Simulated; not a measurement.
# Structures of PtAu: which is lowest?

Plane-wave DFT with scalar-relativistic PAW potentials, cutoff 420 eV, Γ-centred meshes chosen by cell and gap, Gaussian smearing with energies taken to zero width. Every cell was relaxed (cell and atoms) in a run of its own, within the symmetry of its start. Functional: PBEsol.

Relaxed structures (starts from databases or built by putting these elements on another compound's sites):
A. R-3m, 2 atoms in the computed cell, a = 2.809 Å, c = 13.998 Å; sites (symmetry × multiplicity) Pt -3m × 3, Au -3m × 3; start: database
B. Pm-3m, 2 atoms in the computed cell, a = 3.176 Å; sites (symmetry × multiplicity) Au m-3m × 1, Pt m-3m × 1; start: built

Rank them by energy. Could pressure change the order?

| structure | group | E − E(lowest) (meV/atom) | V (Å³/atom) | gap on mesh (eV) |
| --- | --- | --- | --- | --- |
| A | R-3m | 0.0 | 15.94 | 0.00 |
| B | Pm-3m | 98 | 16.02 | 0.00 |

A is lowest, 98 meV/atom under B. The lowest is also the densest of these, so pressure wouldn't bring one of the others in at first order. Other structures may lie lower than all of these, and vibrations aren't counted.

Spin-orbit coupling is left out, which matters for the bands of heavy elements.

Time and hardware: of two timed runs behind this (PBEsol cell relaxation; inputs of 2 atoms), the shorter took 17 s of wall time and the longer 3.7 min, on one thread of Arm Neoverse V2 (where recorded). Some hosts were shared, so the times are rough. The program was a development build.
